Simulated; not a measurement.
# SnPt: equation of state with LDA

The system is SnPt.

```
Pt Sn
1.0
     4.10140    0.00000    0.00000
    -2.05070    3.55192    0.00000
     0.00000    0.00000    5.44050
Pt Sn
2 2
Direct
  0.00000 0.00000 0.50000
  0.00000 0.00000 0.00000
  0.66667 0.33333 0.75000
  0.33333 0.66667 0.25000
```

```
Program             : unnamed code
Task                : equation of state
Functional          : LDA
Potentials or basis : built-in PAW
Cutoff              : 420 eV
Density cutoff      : 1680 eV
k mesh              : 8 × 8 × 5
Occupations         : fermi-dirac, width 0.05 eV
Spin                : no spin polarisation
```

| Quantity | Value |
| --- | --- |
| Equilibrium volume | 19.59 Å³/atom |
| Bulk modulus at fixed shape and positions | 159 GPa |
| Pressure derivative of the bulk modulus | 5.3 |

Energy against volume, from the lowest point:
```
volume (Å³/atom)  energy (meV/atom)
          18.625              25.50
          19.022               7.97
          19.418               0.00
          19.814               0.46
          20.210               8.35
          20.607              22.77
          21.003              42.94
```

All runs of the series together: 14 s on 2 threads of Arm Neoverse V2, on a shared host.

Caveat: the cell was scaled at fixed shape and fractional positions, which overstates the stiffness of a crystal with free parameters, most of all of layers and chains. The run has no spin-orbit coupling, so splittings on Pt are missing.
